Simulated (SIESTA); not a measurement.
Runs of SIESTA 5.4.2 on NbW. The cell holds a slab with vacuum, 6 atoms: a = 2.790 Å, b = 2.790 Å, c = 26.496 Å, α = 90.00°, β = 90.00°, γ = 109.14°. 

```tsv
potentials or basis	gap on the mesh (eV)	largest force (eV/Å)
SG15 1.2 (PBE files) or PseudoDojo by element, DZP (energy shift 0.003 Ry; two zetas on semicore shells)	none	0.61
unnamed-code NC with PseudoDojo 0.4 standard (PBE files), DZP (energy shift 0.003 Ry; two zetas on semicore shells)	none	0.43
SPMS 1.0 (PBE files) or PseudoDojo by element, DZP (energy shift 0.003 Ry; two zetas on semicore shells)	none	(a)
PseudoDojo 0.5 standard (PBE files), DZP (energy shift 0.003 Ry; two zetas on semicore shells)	none	0.43
```

Alike in all rows: task single point; level PBE; no spin polarisation; cell as given; k mesh 10 × 10 × 1; smearing fermi-dirac 0.05 eV; grid cutoff 800 Ry; energy shift 0.003 Ry.

**Question.** Estimate the missing entries.

**Answer.** (a) 0.49.

Caveats: the basis of atomic orbitals isn't converged, which shifts pressures, moduli and gaps; the valence orbitals were made in a potential fitted to the semicore shell under them, which widens gaps by tenths of an eV or more (some runs).

A k mesh can miss the band edges, and the runs leave out spin-orbit coupling on Nb, W.

A gap of «none» marks a metal or a gap under the smearing width.

Not every run made on this cell is shown here.

Cost: 4 timed runs behind this (PBE single point; inputs of 6 atoms) needed 5.6 to 5.9 min of wall time each, on one thread of Arm Neoverse V1. The hosts were shared with other jobs, which can slow a run.
